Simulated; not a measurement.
## Squeezing and stretching WO2

Reference cell: a refined structure from the COD whose atoms were relaxed with PBE, the cell held.

```cif
data_WO2
_symmetry_space_group_name_H-M 'P2_1/c'
_symmetry_Int_Tables_number 14
_cell_length_a 5.5635
_cell_length_b 4.8986
_cell_length_c 5.6644
_cell_angle_alpha 90.000
_cell_angle_beta 120.444
_cell_angle_gamma 90.000
loop_
_atom_site_label
_atom_site_type_symbol
_atom_site_symmetry_multiplicity
_atom_site_Wyckoff_symbol
_atom_site_fract_x
_atom_site_fract_y
_atom_site_fract_z
W W 4 e 0.7696 0.0066 0.7840
O5 O 4 e 0.8865 0.7800 0.1216
O9 O 4 e 0.6094 0.3017 0.9069
```

One atom of each set is listed.

Method: Kohn–Sham DFT, PBE, plane waves and PAW, scalar-relativistic, collinear spin, 420 eV cutoff, Γ-centred 8×8×8 k-points, Fermi–Dirac smearing 0.05 eV. Start moments as typed (μB): 2 on each W, none on the rest.

The cell is scaled uniformly, and the ions relax again at each size.

| V/V₀ | pressure (GPa) |
| --- | --- |
| 0.94 | 24.7 |
| 0.96 | 18.9 |
| 0.98 | 12.7 |
| 1.00 | 6.3 |
| 1.02 | ? |
| 1.04 | -4.8 |
| 1.06 | -9.5 |

Problem. Estimate the row at V/V₀ = 1.02 and the bulk modulus.

Solution. pressure (GPa): 0.4. Worked: a parabola in ln(V/V₀) through the other 6 rows gives 0.9 GPa there. It crosses zero pressure at V/V₀ = 1.023, the equilibrium volume of this functional, where the bulk modulus is B = −dP/d ln V = 281 GPa. The shape of the cell is held, so in this non-cubic crystal both values are those of uniform scaling, and B is an upper bound to the hydrostatic one.

The start moments die out, and the run ends without spin.

Cost: 7 timed runs behind this (inputs of 12 atoms) took 2.1 to 4.3 min of wall time each (median 2.6 min), on 4 threads of Arm Neoverse V2 or Intel Xeon Platinum 8259CL (Skylake/Cascade Lake). Launch command: `dft run input.yaml --threads 4 --pin off --max-ram 8192MiB --backend cpu --events-out ev --progress --plain --runs-dir out`. The hosts were shared, so the times are rough. The program was a development build.
